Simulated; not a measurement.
The system is TiAu.

```
Au Ti
1.0
     4.61507    0.00000    0.00000
     0.00000    2.95519    0.00000
     0.00000    0.00000    4.94751
Au Ti
2 2
Direct
  0.75000 0.50000 0.67589
  0.25000 0.50000 0.32411
  0.75000 0.00000 0.17981
  0.25000 0.00000 0.82019
```

The cell is a database's computed one.

```yaml
Program: an electronic-structure code
Task: relaxation of cell and atoms
Functional: PBE
Dispersion: D3(BJ)
Potentials_or_basis: built-in PAW
Cutoff: "420 eV (not typed: the program's choice for these potentials)"
k_mesh: 6 × 9 × 6
Occupations: fermi-dirac, width 0.05 eV
Spin: no spin polarisation
```

At the start: volume 16.87 Å³/atom.

Problem. Where does the relaxation end?

Solution. It ends after 5 steps and the volume is 16.24 Å³/atom (-3.7 %); space group Pmma (No. 51, to 0.05 Å).

Step by step:
| step | energy change (eV) | largest force (eV/Å) | volume (Å³) |
| --- | --- | --- | --- |
| 1 | 0.0000 | 0.2709 | 67.48 |
| 2 | -0.0733 | 0.0302 | 65.29 |
| 3 | -0.0750 | 0.0085 | 64.84 |
| 4 | -0.0751 | 0.0069 | 64.95 |
| 5 | -0.0745 | 0.0070 | 64.95 |

Final structure:
```
Au Ti
1.0
     4.62133    0.00000    0.00000
     0.00000    2.86069    0.00000
     0.00000    0.00000    4.91328
Au Ti
2 2
Direct
  0.75000 0.50000 0.68132
  0.25000 0.50000 0.31868
  0.75000 0.00000 0.18615
  0.25000 0.00000 0.81385
```

Caveat: the plane-wave basis is chosen anew once the cell has moved, so the energies of steps on either side of that aren't comparable; pairwise dispersion overbinds metals, which lowers pressure and volume.

The PBE+D3(BJ) cell relaxation behind this (4 atoms in its input) took 15 s of wall time on 2 threads of Intel Xeon Platinum 8488C (Sapphire Rapids), with a peak memory of 0.52 GiB. Launch command: `dft run input.yaml --threads 2 --pin off --max-ram 5632MiB --backend cpu --events-out ev --progress --plain --runs-dir out`. The host was shared, and the program was a development build.
